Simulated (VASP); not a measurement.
Crystal: SbAs.

```
Sb As
1.0
     2.03271    1.17359    3.71659
    -2.03271    1.17359    3.71659
     0.00000   -2.34718    3.71659
Sb As
1 1
Direct
  0.22910 0.22910 0.22910
  0.77090 0.77090 0.77090
```

The cell is a database's computed one.

| Quantity | Value |
| --- | --- |
| Program | VASP 6.6.1 |
| Task | relaxation of cell and atoms |
| Functional | LDA |
| Potentials or basis | VASP PAW LDA potentials, release 64 (Sb, As) |
| Cutoff | 600 eV |
| k mesh | 11 × 11 × 11 |
| Occupations | methfessel-paxton, width 0.1 eV |
| Spin | no spin polarisation |

At the start: pressure -2.7 GPa; volume 26.60 Å³/atom.

Q: How do energy, volume and symmetry change on relaxing?

A: Over 10 steps the energy falls by 25.8 meV/atom and the volume is 24.54 Å³/atom (-7.8 %); space group R3m (No. 160, to 0.05 Å).

The path:
```tsv
step	energy change (eV)	largest force (eV/Å)	pressure (GPa)	volume (Å³)
1	0.0000	0.0702	-2.74	53.20
2	-0.0196	0.4755	1.51	49.77
3	-0.0230	0.3590	0.22	50.68
4	-0.0367	0.2409	0.25	50.06
5	-0.0491	0.0242	0.87	48.27
6	-0.0499	0.0205	0.70	48.61
7	-0.0496	0.0933	-0.95	49.62
8	-0.0512	0.0371	-0.10	49.09
9	-0.0517	0.0058	-0.05	49.08
10	-0.0517	0.0041	-0.04	49.07
```

Final structure:
```
CELL_PARAMETERS angstrom
2.01891 1.16562 3.47543
-2.01891 1.16562 3.47543
0.00000 -2.33124 3.47543
ATOMIC_POSITIONS crystal
Sb 0.23440 0.23440 0.23440
As 0.76559 0.76559 0.76559
```

Time and hardware: the LDA cell relaxation behind this (2 atoms in its input) took 2.3 min (wall time) on one MPI rank of Intel Xeon 6975P-C (Granite Rapids). Command: `mpirun -np 1 vasp_std > vasp.out`. The host was shared with other jobs.
